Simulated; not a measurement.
Compressing TlI: a fit and a missing row

TlI, Pm-3m, a = 4.064 Å. The structure is a COD entry; whether it is the stable form wasn't checked. The program: LDA, PAW, 420 eV, Γ-centred 8×8×8 mesh on 2 atoms, Gaussian smearing 0.02 eV; no spin polarisation. Symmetry fixes shape and atoms, so the cell is only scaled; pressure is positive in compression.

```
V (Å³/atom) P (GPa)
     31.542     2.03
     32.549        ?
     33.556    -0.02
     34.562    -0.79
     35.569    -1.43
```

Task: Take V0 = 33.556 Å³/atom, count pressures from its P0 = -0.02 GPa, fit the third-order Birch–Murnaghan form to the other rows, and predict the missing pressure.

Result: With the Eulerian strain f = ½[(V0/V)^(2/3) − 1] and y = (P − P0)/[3f(1 + 2f)^(5/2)], the form is the line y = B0 + 1.5 B0 (B0′ − 4) f. Rows (f, y): 0.02106, 29.27; -0.00975, 27.65; -0.01905, 27.19. Means f = -0.002580, y = 28.037; Σ(Δf)² = 0.0008815, ΣΔfΔy = 0.04587; the slope is their ratio. y = 28.17 + 52.04 f GPa, so B0 = 28.2 GPa and B0′ = 4 + 2 × (52.04)/(3 × 28.17) = 5.23. At V = 32.549, f = 0.01026, y = 28.704 and P = 0.91 GPa. The run gave 0.91 GPa, the same to the digits shown.

Spin–orbit coupling is left out, which can shift energies with elements as heavy as these.

Cost: 5 runs of about 0.8 core-minutes in all, on AMD EPYC (Zen 3) (shared hosts).